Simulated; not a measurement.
The system is EuMg2Bi2.

```
CELL_PARAMETERS angstrom
4.77160 0.00000 0.00000
-2.38580 4.13233 0.00000
0.00000 0.00000 7.83650
ATOMIC_POSITIONS crystal
Bi 0.33333 0.66667 0.75008
Bi 0.66667 0.33333 0.24992
Eu 0.00000 0.00000 0.00000
Mg 0.33333 0.66667 0.37240
Mg 0.66667 0.33333 0.62760
```

| Item | Value |
| --- | --- |
| Program | unnamed code |
| Task | relaxation of cell and atoms |
| Functional | PBEsol |
| Potentials or basis | built-in PAW |
| Cutoff | 420 eV (not typed: the program's choice for these potentials) |
| k mesh | 7 × 7 × 4 |
| Occupations | fermi-dirac, width 0.05 eV |
| Spin | collinear spin, ferromagnetic start |
| Starting moments | [0.0, 0.0, 7.0, 0.0, 0.0] μB |

At the start: volume 30.90 Å³/atom.

Problem. Where does the relaxation end?

Solution. It ends after 5 steps and the volume is 30.24 Å³/atom (-2.2 %); space group P-3m1 (No. 164, to 0.05 Å); moment 7.00 μB per cell.

Step by step:
```csv
step,energy change (eV),largest force (eV/Å),volume (Å³)
1,0.0000,0.2226,154.52
2,-0.0201,0.1205,151.48
3,-0.0235,0.0160,151.42
4,-0.0237,0.0003,151.18
5,-0.0230,0.0003,151.18
```

Final structure:
```
CELL_PARAMETERS angstrom
4.77445 0.00000 0.00000
-2.38723 4.13480 0.00000
0.00000 0.00000 7.65810
ATOMIC_POSITIONS crystal
Bi 0.33333 0.66667 0.75745
Bi 0.66667 0.33333 0.24255
Eu 0.00000 0.00000 0.00000
Mg 0.33333 0.66667 0.36939
Mg 0.66667 0.33333 0.63061
```

Caveat: the plane-wave basis is chosen anew once the cell has moved, so the energies of steps on either side of that aren't comparable; without U or exact exchange the f levels are misplaced, which can close gaps and shift moments and volumes; the PAW data sets come from PBE, with cores solved anew for the run's functional, which leaves a small shift of forces and pressure.

Timing: the PBEsol cell relaxation behind this (5 atoms in its input) needed 78 s (wall time) on 2 threads of Arm Neoverse V1, with a peak memory of 0.63 GiB. The command was `dft run input.yaml --threads 2 --pin off --max-ram 5632MiB --backend cpu --events-out ev --progress --plain --runs-dir out`. The host was shared, and the program was a development build.
